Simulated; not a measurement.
## Zn8B3H3O14: ¹⁷O NMR of the central transition

Cell: a Materials Project structure (computed, not necessarily an observed phase), atoms as given.

Space group R32:H (No. 155); a = 8.2388, c = 17.8756 Å, γ = 120.00°.

| site | Wyckoff | site symmetry | x | y | z |
| --- | --- | --- | --- | --- | --- |
| Zn1 | 6c | 3. | 0.0000 | 0.0000 | 0.4082 |
| Zn2 | 18f | 1 | 0.7694 | 0.9773 | 0.7479 |
| B | 9e | .2 | 0.2981 | 0.0000 | 0.5000 |
| H | 9d | .2 | 0.6667 | 0.1936 | 0.3333 |
| O15 | 9d | .2 | 0.4098 | 0.3333 | 0.3333 |
| O16 | 6c | 3. | 0.0000 | 0.0000 | 0.7035 |
| O18 | 18f | 1 | 0.9028 | 0.1664 | 0.5550 |
| O20 | 9e | .2 | 0.5323 | 0.5323 | 0.5000 |

One atom of each set is listed; the run and its k-mesh use a cell of 28 atoms with edges of 7.62, 7.62, 7.62 Å.

Computed with an electronic-structure code: DFT, r2SCAN, plane waves and PAW, scalar-relativistic, 500 eV cutoff, Γ-centred 3×3×3 k-points, Fermi–Dirac smearing 0.02 eV.

¹⁷O has I = 5/2 and Q = -25.58 mb (Pyykkö 2018); at 14.1 T its Larmor frequency is ν₀ = 81.4 MHz. Only the quadrupole interaction is simulated: positions count from each site's isotropic chemical shift, and J coupling is left out, as are shift anisotropy and dipolar coupling, which fast spinning averages.

Simulated pattern of one O site (fast magic-angle spinning, Gaussian broadening 0.9 kHz):

| offset (kHz) | height |
| --- | --- |
| -16.45 | 0 |
| -15.90 | 2 |
| -15.34 | 7 |
| -14.78 | 10 |
| -14.22 | 16 |
| -13.66 | 21 |
| -13.10 | 22 |
| -12.54 | 23 |
| -11.98 | 25 |
| -11.42 | 26 |
| -10.87 | 28 |
| -10.31 | 30 |
| -9.75 | 33 |
| -9.19 | 42 |
| -8.63 | 71 |
| -8.07 | 100 |
| -7.51 | 96 |
| -6.95 | 94 |
| -6.39 | 91 |
| -5.83 | 74 |
| -5.28 | 61 |
| -4.72 | 54 |
| -4.16 | 48 |
| -3.60 | 44 |
| -3.04 | 41 |
| -2.48 | 39 |
| -1.92 | 36 |
| -1.36 | 35 |
| -0.80 | 32 |
| -0.25 | 21 |
| 0.31 | 5 |
| 0.87 | 0 |

(1) Which |C_Q| and η does the pattern imply?

Answers

(1) The pattern spans 15.5 kHz before broadening and its centre of gravity is at -6.85 kHz, which fixes P_Q; the places of the horns and steps fix η. That gives P_Q = 9.64 MHz, |C_Q| = 8.75 MHz and η = 0.80, the values that the calculation gives site O15 (1 H at 0.97 Å, 2 Zn at 1.96 Å). The other sites have |C_Q| = 1.05, 4.77, 3.44 MHz. The sign of C_Q can't be read from the pattern.

At this cell the r2SCAN pressure is -5 GPa, so with r2SCAN the cell would shrink if it were relaxed. The entry's cell may itself be off. The largest force is 0.6 eV/Å, so the atoms aren't at the calculated equilibrium and relaxing them would move these values.

Timing: the run behind this (28 atoms in its input) took 50 s on one thread of Intel Xeon 6975P-C (Granite Rapids). Command: `dft run input.yaml --threads 1 --pin off --max-ram 2560MiB --backend cpu --events-out ev --progress --plain --runs-dir out`. The host was shared, and the program was a development build.
